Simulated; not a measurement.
## Calculated ¹⁷O NMR of the central transition for LiH2ClO

Cell: a structure deposited in the COD, its atoms then relaxed with PBE in this cell.

Space group Cmcm (No. 63); a = 7.6259, b = 7.7107, c = 7.6592 Å.

```csv
site,Wyckoff,site symmetry,x,y,z
Li1,4b,2/m..,0.5000,0.0000,0.0000
Li3,4c,m2m,0.5000,0.3201,0.2500
H,16h,1,0.6006,0.6847,0.0714
Cl,8g,..m,0.2601,0.0304,0.2500
O,8f,m..,0.5000,0.7346,0.0072
```

One atom of each set is listed; the run and its k-mesh use a cell of 20 atoms with edges of 5.42, 5.42, 7.66 Å.

Computed with an electronic-structure code: DFT, PBE, plane waves and PAW, scalar-relativistic, 420 eV cutoff, Γ-centred 4×4×3 k-points, Fermi–Dirac smearing 0.02 eV.

¹⁷O has I = 5/2 and Q = -25.58 mb (Pyykkö 2018); at 23.5 T its Larmor frequency is ν₀ = 135.7 MHz. Only the quadrupole interaction is simulated: positions count from each site's isotropic chemical shift, and J coupling is left out, as are shift anisotropy and dipolar coupling, which fast spinning averages.

Simulated pattern of one O site (fast magic-angle spinning, Gaussian broadening 0.4 kHz):

(offset (kHz), height): (-8.691, 0), (-8.297, 4), (-7.902, 9), (-7.508, 13), (-7.113, 21), (-6.718, 24), (-6.324, 26), (-5.929, 28), (-5.534, 31), (-5.140, 35), (-4.745, 53), (-4.351, 100), (-3.956, 90), (-3.561, 90), (-3.167, 88), (-2.772, 66), (-2.377, 55), (-1.983, 48), (-1.588, 43), (-1.194, 40), (-0.799, 37), (-0.404, 33), (-0.010, 13), (0.385, 0)

Task: Which |C_Q| and η does the pattern imply?

Result: The pattern spans 8.23 kHz before broadening and its centre of gravity is at -3.60 kHz, which fixes P_Q; the places of the horns and steps fix η. That gives P_Q = 9.02 MHz, |C_Q| = 8.29 MHz and η = 0.74. The sign of C_Q can't be read from the pattern.

The entry's hydrogen positions were far off; the other atoms hardly move on relaxation.

Time and hardware: the run behind this (20 atoms in its input) needed 74 s of wall time on one thread of Intel Xeon Platinum 8375C (Ice Lake). Launch command: `dft run input.yaml --threads 1 --pin off --max-ram 2560MiB --backend cpu --events-out ev --progress --plain --runs-dir out`. The host was shared, and the program was a development build.
